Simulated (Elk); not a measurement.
## Bands of K

```
K
1.0
     2.43796   -4.04761    0.00000
     2.43796    4.04761    0.00000
     0.00000    0.00000    7.81180
K
2
Cartesian
  2.4380 -2.5954 1.9529
  2.4380 2.5954 5.8588
```

Atom numbers follow the list: K1, K2.

Structure from Materials Project entry mp-972981 (possibly hypothetical), not relaxed further.

These are results of DFT, PBE, all-electron APW+lo, Dirac cores, scalar-relativistic bands with second-variational spin-orbit coupling (Elk 11.2.3 with local patches), not measurements.

Sampling and basis: a Γ-centred 7×7×4 k mesh, Fermi–Dirac smearing of 0.0272 eV, R·Kmax = 8 on the mean sphere radius, lmax = 10, no spin polarisation; local orbitals for empty d or f shells were added to the species files; no run of a second program bears this one out, and levels, gaps and moments can depend on Elk's basis and start; second-variational spin–orbit splittings of p shells run somewhat low.

Points in fractions of the reciprocal vectors of this cell: Γ (0, 0, 0), Y (-0.5, 0.5, 0), C0 (-0.341, 0.659, 0), Σ0 (0.341, 0.341, 0), Z (0, 0, 0.5), A0 (0.341, 0.341, 0.5), E0 (-0.341, 0.659, 0.5), T (-0.5, 0.5, 0.5). The path runs Γ–Y–C0–Σ0–Γ–Z–A0–E0–T. Energies are in eV from the Fermi level; (×n) counts levels within 4 meV of each other, which need not be degenerate by symmetry.

Question: Metal or insulator at this level of theory?

Answer: No gap opens: metallic or semimetallic.

Question: Tabulate bands 14 to 21, counted from the lowest band of the run, along the path.

Answer: 
```json
{"k (1/Å)": "0.00", "point": "Γ", "band 14": "-15.50", "band 15": "-15.50", "band 16": "-15.50", "band 17": "-2.07", "band 18": "-2.07", "band 19": "0.34", "band 20": "0.34", "band 21": "0.55"}
{"k (1/Å)": "0.19", "point": "", "band 14": "-15.50", "band 15": "-15.50", "band 16": "-15.50", "band 17": "-1.90", "band 18": "-1.90", "band 19": "0.51", "band 20": "0.51", "band 21": "0.64"}
{"k (1/Å)": "0.39", "point": "", "band 14": "-15.52", "band 15": "-15.50", "band 16": "-15.50", "band 17": "-1.43", "band 18": "-1.43", "band 19": "0.89", "band 20": "0.89", "band 21": "0.98"}
{"k (1/Å)": "0.58", "point": "", "band 14": "-15.53", "band 15": "-15.51", "band 16": "-15.51", "band 17": "-0.67", "band 18": "-0.67", "band 19": "1.31", "band 20": "1.31", "band 21": "1.37"}
{"k (1/Å)": "0.78", "point": "Y", "band 14": "-15.53", "band 15": "-15.51", "band 16": "-15.51", "band 17": "0.22", "band 18": "0.22", "band 19": "0.37", "band 20": "0.37", "band 21": "1.66"}
{"k (1/Å)": "0.91", "point": "", "band 14": "-15.53", "band 15": "-15.51", "band 16": "-15.51", "band 17": "0.30", "band 18": "0.30", "band 19": "0.42", "band 20": "0.42", "band 21": "1.72"}
{"k (1/Å)": "1.05", "point": "", "band 14": "-15.53", "band 15": "-15.51", "band 16": "-15.51", "band 17": "0.52", "band 18": "0.52", "band 19": "0.58", "band 20": "0.58", "band 21": "1.50"}
{"k (1/Å)": "1.19", "point": "C0", "band 14": "-15.53", "band 15": "-15.52", "band 16": "-15.52", "band 17": "0.81", "band 18": "0.81", "band 19": "0.86", "band 20": "0.86", "band 21": "0.87"}
{"k (1/Å)": "1.41", "point": "", "band 14": "-15.53", "band 15": "-15.51", "band 16": "-15.51", "band 17": "0.31", "band 18": "0.31", "band 19": "0.38", "band 20": "0.38", "band 21": "1.82"}
{"k (1/Å)": "1.64", "point": "", "band 14": "-15.52", "band 15": "-15.51", "band 16": "-15.51", "band 17": "0.11", "band 18": "0.11", "band 19": "0.23", "band 20": "0.23", "band 21": "1.68"}
{"k (1/Å)": "1.87", "point": "", "band 14": "-15.53", "band 15": "-15.51", "band 16": "-15.51", "band 17": "0.31", "band 18": "0.31", "band 19": "0.38", "band 20": "0.38", "band 21": "1.82"}
{"k (1/Å)": "2.09", "point": "Σ0", "band 14": "-15.53", "band 15": "-15.52", "band 16": "-15.52", "band 17": "0.81", "band 18": "0.81", "band 19": "0.86", "band 20": "0.86", "band 21": "0.87"}
{"k (1/Å)": "2.31", "point": "", "band 14": "-15.53", "band 15": "-15.52", "band 16": "-15.52", "band 17": "-0.31", "band 18": "-0.31", "band 19": "1.42", "band 20": "1.42", "band 21": "1.47"}
{"k (1/Å)": "2.53", "point": "", "band 14": "-15.52", "band 15": "-15.51", "band 16": "-15.51", "band 17": "-1.25", "band 18": "-1.25", "band 19": "1.00", "band 20": "1.00", "band 21": "1.13"}
{"k (1/Å)": "2.75", "point": "", "band 14": "-15.51", "band 15": "-15.50", "band 16": "-15.50", "band 17": "-1.86", "band 18": "-1.86", "band 19": "0.55", "band 20": "0.55", "band 21": "0.66"}
{"k (1/Å)": "2.97", "point": "Γ", "band 14": "-15.50", "band 15": "-15.50", "band 16": "-15.50", "band 17": "-2.07", "band 18": "-2.07", "band 19": "0.34", "band 20": "0.34", "band 21": "0.55"}
{"k (1/Å)": "3.10", "point": "", "band 14": "-15.50", "band 15": "-15.50", "band 16": "-15.50", "band 17": "-1.99", "band 18": "-1.99", "band 19": "-0.26", "band 20": "-0.26", "band 21": "1.20"}
{"k (1/Å)": "3.24", "point": "", "band 14": "-15.50", "band 15": "-15.50", "band 16": "-15.50", "band 17": "-1.76", "band 18": "-1.76", "band 19": "-0.88", "band 20": "-0.88", "band 21": "1.97"}
{"k (1/Å)": "3.37", "point": "Z", "band 14": "-15.50", "band 15": "-15.50", "band 16": "-15.50", "band 17": "-1.38", "band 18": "-1.38", "band 19": "-1.38", "band 20": "-1.38", "band 21": "2.73"}
{"k (1/Å)": "3.59", "point": "", "band 14": "-15.51", "band 15": "-15.51", "band 16": "-15.51", "band 17": "-1.18", "band 18": "-1.18", "band 19": "-1.18", "band 20": "-1.18", "band 21": "2.77"}
{"k (1/Å)": "3.81", "point": "", "band 14": "-15.51", "band 15": "-15.51", "band 16": "-15.51", "band 17": "-0.61", "band 18": "-0.61", "band 19": "-0.61", "band 20": "-0.61", "band 21": "2.50"}
{"k (1/Å)": "4.03", "point": "", "band 14": "-15.52", "band 15": "-15.51", "band 16": "-15.51", "band 17": "0.27", "band 18": "0.27", "band 19": "0.27", "band 20": "0.27", "band 21": "1.80"}
{"k (1/Å)": "4.25", "point": "A0", "band 14": "-15.52", "band 15": "-15.51", "band 16": "-15.51", "band 17": "1.22", "band 18": "1.22", "band 19": "1.23", "band 20": "1.23", "band 21": "1.31"}
{"k (1/Å)": "4.48", "point": "", "band 14": "-15.52", "band 15": "-15.51", "band 16": "-15.51", "band 17": "0.82", "band 18": "0.82", "band 19": "0.82", "band 20": "0.82", "band 21": "0.94"}
{"k (1/Å)": "4.70", "point": "", "band 14": "-15.51", "band 15": "-15.51", "band 16": "-15.51", "band 17": "0.61", "band 18": "0.61", "band 19": "0.61", "band 20": "0.61", "band 21": "0.82"}
{"k (1/Å)": "4.93", "point": "", "band 14": "-15.52", "band 15": "-15.51", "band 16": "-15.51", "band 17": "0.82", "band 18": "0.82", "band 19": "0.82", "band 20": "0.82", "band 21": "0.94"}
{"k (1/Å)": "5.16", "point": "E0", "band 14": "-15.52", "band 15": "-15.51", "band 16": "-15.51", "band 17": "1.22", "band 18": "1.22", "band 19": "1.23", "band 20": "1.23", "band 21": "1.31"}
{"k (1/Å)": "5.29", "point": "", "band 14": "-15.52", "band 15": "-15.52", "band 16": "-15.52", "band 17": "0.99", "band 18": "0.99", "band 19": "1.00", "band 20": "1.00", "band 21": "1.14"}
{"k (1/Å)": "5.43", "point": "", "band 14": "-15.52", "band 15": "-15.52", "band 16": "-15.52", "band 17": "0.80", "band 18": "0.80", "band 19": "0.80", "band 20": "0.80", "band 21": "0.98"}
{"k (1/Å)": "5.57", "point": "T", "band 14": "-15.52", "band 15": "-15.52", "band 16": "-15.52", "band 17": "0.73", "band 18": "0.73", "band 19": "0.73", "band 20": "0.73", "band 21": "0.93"}
```

Time and hardware: the Elk run behind this (2 atoms in its input) took 5 min of wall time on one thread of AMD EPYC 7R43 (Zen 3). The command was `OMP_NUM_THREADS=1 elk`. The host was shared with other jobs, which can slow a run.
